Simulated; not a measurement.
# BaAgSb: input and output

Input file of the program:

```yaml
crystal:
  lattice:
    - [2.437209, 4.221365, 0.0]
    - [-2.437209, 4.221365, 0.0]
    - [0.0, 0.0, 9.247993]
  atoms:
    - { symbol: Ag, position: [0.0, 0.0, 0.0] }
    - { symbol: Ag, position: [0.0, 0.0, 0.5] }
    - { symbol: Sb, position: [0.3333, 0.3334, 0.75] }
    - { symbol: Sb, position: [0.6666, 0.6667, 0.25] }
    - { symbol: Ba, position: [0.3333, 0.3334, 0.25] }
    - { symbol: Ba, position: [0.6666, 0.6667, 0.75] }
  symmetry: { tolerance: 0.0003 }
kpoints:
  mp_grid: { grid: [8, 8, 4], shift: [0, 0, 0] }
  band_path:
    path:
      - [0.0, 0.0, 0.0]
      - [0.49999993, -2.9e-07, 0.0]
      - [0.66666638, 0.33333291, 0.0]
      - [0.0, 0.0, 0.0]
      - [0.0, 0.0, 0.5]
      - [0.49999993, -2.9e-07, 0.5]
      - [0.66666638, 0.33333291, 0.5]
      - [0.0, 0.0, 0.5]
      - [0.49999993, -2.9e-07, 0.5]
      - [0.49999993, -2.9e-07, 0.0]
      - [0.66666638, 0.33333291, 0.5]
    npoints: 6
magnetization:
  spin_polarized: false
scf:
  occupations: { method: fermi_dirac }
  lower_state_search: "off"
  max_iter: 200
hamiltonian:
  pseudopotentials: { kind: paw }
  xc: pbesol
basis:
  ecutwfc: 420
  fft_grid_basis: typed
output:
  forces: true
  stress: true
  eigenvalues: true
  bader: true
  populations: true
  elf: true
  write_potential: true
  volumetric_format: npy
  dos:
    e_range: [-12, 8]
    de: 0.05
    projected: { site_lists: { Ag: [Ag], Ba: [Ba], Sb: [Sb] } }
checkpoint:
  read: saved_state
```

The saved state is an earlier solution for the same cell, perhaps on another mesh. 

Parts of the output:

```
SCF iter   1: F=—  Δρ=8.58e-4  dr2=3.50e-3
SCF iter   2: F=—  Δρ=5.06e-4  dr2=1.27e-3
SCF iter   3: F=—  Δρ=1.32e-4  dr2=5.98e-5
SCF iter   4: F=—  Δρ=5.84e-5  dr2=7.01e-6
SCF iter   5: F=—  Δρ=1.89e-5  dr2=1.13e-6
SCF iter   6: F=-39583.0651 eV  Δρ=3.97e-6  dr2=7.30e-8
Free energy (F): -39583.0651 eV
Harris-Foulkes:  -39583.0651 eV  (|F-HF|=1.97e-8)
Internal energy: -39582.9876 eV  (E = F + TS)
E sigma→0 (E₀):  -39583.0264 eV
Entropy (-TS):   -0.0775 eV (-12.911 meV/atom)
Fermi energy:    9.3698 eV
--- Stress (GPa, compression-positive) ---
       17.4098       0.0000       0.0000
        0.0000      17.4098       0.0000
        0.0000       0.0000      -8.2042
  P = ⅓ Tr σ = 8.8718 GPa (88.718 kbar)
--- Löwdin populations: 6 sites ---
  site symbol       q [e]
     0     Ag     18.9779
     1     Ag     18.9779
     2     Sb     16.1385
     3     Sb     16.1385
     4     Ba      8.3211
     5     Ba      8.3211
  spilling = 0.0128 (of n_electrons = 88.0000)
--- Bader charges: 6 sites ---
  site symbol  charge [e]  shift [e]
     0     Ag     -0.2782     0.0000
     1     Ag     -0.2781     0.0000
     2     Sb     -0.6942     0.0000
     3     Sb     -0.6942     0.0000
     4     Ba      0.9723     0.0000
     5     Ba      0.9723     0.0000
```

Origin: a database entry at a rescaled volume.

Cost: the run behind this (6 atoms in its input) took 59 s of wall time on one thread (processor not recorded). The program was a development build.
